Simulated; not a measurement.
NbB2:

```
Nb B
1.0
     3.08600    0.00000    0.00000
    -1.54300    2.67255    0.00000
     0.00000    0.00000    3.30600
Nb B
1 2
Direct
  0.00000 0.00000 0.00000
  0.66667 0.33333 0.50000
  0.33333 0.66667 0.50000
```

Program: an electronic-structure code. Alike in all runs: task band structure; potentials or basis built-in PAW; cell as given; cutoff (eV) 420; smearing fermi-dirac 0.05 eV.

Order these runs on this cell by their pressure, lowest first.
A. level RPBE; spin off; k mesh 10 × 10 × 8
B. level LDA; spin SOC, no magnetisation; k mesh 7 × 7 × 6
C. level PBEsol; spin off; k mesh 10 × 10 × 8

B (-4.9 GPa), C (0.5 GPa), A (10.4 GPa).

Caveats: the PAW data sets come from PBE, with cores solved anew for the run's functional, which leaves a small shift of forces and pressure.

Runs at the PBE level aren't shown here.

Run times: 3 timed runs behind this (inputs of 3 atoms) took 1.2 to 5.1 s of wall time each, on 2 threads of Intel Xeon Platinum 8375C (Ice Lake). The hosts were shared with other jobs. The program was a development build.
